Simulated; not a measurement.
Input file:

```yaml
crystal:
  lattice:
    - [4.8509633658, 0.0, 0.0]
    - [0.0, 4.8509633658, 0.0]
    - [0.0, 0.0, 4.8509633658]
  atoms:
    - { symbol: Mn, position: [0.6354304168, 0.1354304168, 0.3645695832], spin: 2.31 }
    - { symbol: Mn, position: [0.1354304168, 0.3645695832, 0.6354304168], spin: 2.31 }
    - { symbol: Mn, position: [0.3645695832, 0.6354304168, 0.1354304168], spin: 2.31 }
    - { symbol: Mn, position: [0.8645695832, 0.8645695832, 0.8645695832], spin: 2.31 }
    - { symbol: Ge, position: [0.3425987493, 0.8425987493, 0.6574012507] }
    - { symbol: Ge, position: [0.8425987493, 0.6574012507, 0.3425987493] }
    - { symbol: Ge, position: [0.6574012507, 0.3425987493, 0.8425987493] }
    - { symbol: Ge, position: [0.1574012507, 0.1574012507, 0.1574012507] }
basis:
  ecutwfc: 420
kpoints:
  mp_grid: { grid: [8, 8, 8] }
hamiltonian:
  xc: pbe
scf:
  occupations: { method: gaussian, width: 0.1 }
output:
  forces: true
  stress: true
  eigenvalues: true
  populations: true
magnetization:
  spin_polarized: true
relax:
  adjacent_minimum: "off"
  f_tol: 0.01
  max_steps: 30
```

Launched with
```bash
dft run input.yaml --threads 2 --pin off --max-ram 5120MiB --backend cpu --events-out ev --progress --plain --runs-dir out
```

Theory: DFT PBE, scalar-relativistic, plane waves, PAW.

Abridged output (final results; tables in files aren't shown):

```
SCF converged after 7 iterations
Magnetization: 8.3008 μB (62.1504 up, 53.8496 down)
Absolute magnetization: 10.1295 μB (∫|ρ↑−ρ↓|, with the PAW one-centre terms)
Spin contamination: 0.3538 ħ² per cell (⟨S²⟩ above its minimum at these occupations)
Per-site moments (μB) at R_I (Å): [(2.21621932, 1.01249997), (2.21621932, 1.01249997), (2.21621932, 1.01249997), (2.21621932, 1.01249997), (-0.11484202, 1.01249997), (-0.11484202, 1.01249997), (-0.11484202, 1.01249997), (-0.11484202, 1.01249997)]
Free energy (F): -32776.011776 eV
Harris-Foulkes:  -32776.011776 eV  (|F-HF|=5.24e-8)
Internal energy: -32775.994930 eV  (E = F + TS)
E sigma→0 (E₀):  -32776.003353 eV
Entropy (-TS):   -0.016846 eV (-2.106 meV/atom)
Fermi energy:    15.096621 eV
--- Per-component energies (eV) ---
  E_band       = -1159.793466
  E_kinetic    = 1673.461151
  E_local      = -15244.556974  (includes V_loc(G=0)·N_el)
  E_nonlocal   = 2647.007539
  E_hartree    = 6534.310808
  E_xc         = -759.269570
  E_vxc        = -843.904818  (∫ρ·V_xc dr)
  E_paw        = -13287.783587  (= ΣΔE_a)
  E_vpaw       = -2460.448420  (= ΣTr[D̂ρ^β])
  E_aug_tail   = 0.001543  (compensation charges beyond the density's cutoff)
  E_ewald      = -14339.165840
  E_smearing   = -0.016846  (= −TS)
--- Forces (eV/Å), atoms counted from 1 ---
  atom   1  Mn     0.00009660     0.00009660    -0.00009660
  atom   2  Mn     0.00009660    -0.00009660     0.00009660
  atom   3  Mn    -0.00009660     0.00009660     0.00009660
  atom   4  Mn    -0.00009660    -0.00009660    -0.00009660
  atom   5  Ge     0.00003645     0.00003645    -0.00003645
  atom   6  Ge     0.00003645    -0.00003645     0.00003645
  atom   7  Ge    -0.00003645     0.00003645     0.00003645
  atom   8  Ge    -0.00003645    -0.00003645    -0.00003645
--- Stress (GPa, compression-positive) ---
       -7.034590       0.000000       0.000000
        0.000000      -7.034590       0.000000
        0.000000       0.000000      -7.034590
  P = ⅓ Tr σ = -7.0346 GPa (-70.346 kbar)
--- Band table (eV; the first three rows and the last of 90) ---
  k-point 0 ↑: bands = ["-65.0556", "-65.0458", "-65.0458", "-65.0458", "-33.8672", "-33.8672", "-33.8672", "-33.8303", "-33.8132", "-33.8132", "-33.8132", "-33.7803", "-33.7803", "-33.7667", "-33.7667", "-33.7667", "-9.4004", "-9.4004", "-9.4004", "-9.3745", "-9.3745", "-9.3745", "-9.3560", "-9.3560", "-9.3560", "-9.3412", "-9.3412", "-9.3338", "-9.3191", "-9.3191", "-9.3191", "-9.3165", "-9.3165", "-9.3004", "-9.3004", "-9.3004", "2.6371", "6.9761", "6.9761", "6.9761", "10.5405", "10.5405", "10.5405", "11.7533", "11.7533", "11.7533", "12.0607", "12.4245", "12.4245", "12.5867", "12.5867", "12.5867", "13.1861", "13.1861", "13.1861", "14.1620", "14.1620", "14.1700", "14.1700", "14.1700", "14. ...
  k-point 1 ↑: bands = ["-65.0553", "-65.0470", "-65.0458", "-65.0451", "-33.8707", "-33.8677", "-33.8625", "-33.8313", "-33.8184", "-33.8144", "-33.8065", "-33.7799", "-33.7790", "-33.7680", "-33.7677", "-33.7661", "-9.4013", "-9.4001", "-9.4000", "-9.3760", "-9.3736", "-9.3707", "-9.3593", "-9.3569", "-9.3516", "-9.3426", "-9.3415", "-9.3322", "-9.3242", "-9.3238", "-9.3184", "-9.3161", "-9.3143", "-9.3044", "-9.2978", "-9.2957", "2.7333", "6.3680", "7.0323", "7.4230", "10.1396", "10.6055", "11.0078", "11.2651", "11.5565", "12.0744", "12.2478", "12.4161", "12.4796", "12.5878", "12.6097", "12.6219", "13.0744", "13.1740", "13.3005", "14.0105", "14.0510", "14.1377", "14.1714", "14.3788", "14. ...
  k-point 2 ↑: bands = ["-65.0545", "-65.0484", "-65.0455", "-65.0447", "-33.8726", "-33.8691", "-33.8568", "-33.8343", "-33.8217", "-33.8173", "-33.7991", "-33.7793", "-33.7759", "-33.7704", "-33.7696", "-33.7662", "-9.4020", "-9.3992", "-9.3992", "-9.3806", "-9.3691", "-9.3652", "-9.3600", "-9.3582", "-9.3471", "-9.3466", "-9.3423", "-9.3322", "-9.3300", "-9.3263", "-9.3223", "-9.3151", "-9.3138", "-9.3080", "-9.2929", "-9.2911", "3.0186", "5.6245", "7.1926", "7.7146", "9.9351", "10.7422", "10.8969", "11.1988", "11.4218", "11.9685", "12.4350", "12.5397", "12.5711", "12.6389", "12.6774", "12.6838", "13.0566", "13.1155", "13.3414", "13.7831", "13.9301", "14.0742", "14.2018", "14.4023", "14.5 ...
  k-point 44 ↓: bands = ["-62.5618", "-62.5618", "-62.5618", "-62.5618", "-31.4266", "-31.4266", "-31.4266", "-31.4266", "-31.3742", "-31.3742", "-31.3742", "-31.3742", "-31.3311", "-31.3311", "-31.3311", "-31.3311", "-9.4166", "-9.4166", "-9.4166", "-9.4166", "-9.4114", "-9.4114", "-9.4114", "-9.4114", "-9.3605", "-9.3605", "-9.3605", "-9.3605", "-9.3602", "-9.3602", "-9.3602", "-9.3602", "-9.3322", "-9.3322", "-9.3322", "-9.3322", "5.8272", "5.8272", "5.8272", "5.8272", "9.4517", "9.4517", "9.4517", "9.4517", "13.9427", "13.9427", "13.9427", "13.9427", "14.0318", "14.0318", "14.0318", "14.0318", "15.7062", "15.7062", "15.7062", "15.7062", "15.9446", "15.9446", "15.9446", "15.9446", "16.683 ...
--- Relaxed structure (3 steps of the walk, 3 accepted, 0 SCFs on fresh bases) ---
  F+E_penalty+E_count = -32776.01177629 eV   max|allowed force component| = 9.660e-5 eV/Å
  atoms:
    - { symbol: Mn, position: [0.63432982, 0.13432982, 0.36567017] }
    - { symbol: Mn, position: [0.13432982, 0.36567017, 0.63432982] }
    - { symbol: Mn, position: [0.36567017, 0.63432982, 0.13432982] }
    - { symbol: Mn, position: [0.86567017, 0.86567017, 0.86567017] }
    - { symbol: Ge, position: [0.34219559, 0.84219559, 0.65780440] }
    - { symbol: Ge, position: [0.84219559, 0.65780440, 0.34219559] }
    - { symbol: Ge, position: [0.65780440, 0.34219559, 0.84219559] }
    - { symbol: Ge, position: [0.15780440, 0.15780440, 0.15780440] }
--- Löwdin populations: 8 sites ---
  site symbol q [e]    m [muB]
     0     Mn     14.4915     2.3742
     1     Mn     14.4915     2.3742
     2     Mn     14.4915     2.3742
     3     Mn     14.4915     2.3742
     4     Ge     14.3403    -0.2781
     5     Ge     14.3403    -0.2781
     6     Ge     14.3403    -0.2781
     7     Ge     14.3403    -0.2781
  spilling = 0.005799 (of n_electrons = 116.000000)
```

The relaxation met its thresholds.

It took 3.3 min on 2 threads of Arm Neoverse V1, on a shared host, peak memory 0.83 GiB.

Only parallel moments were tried here.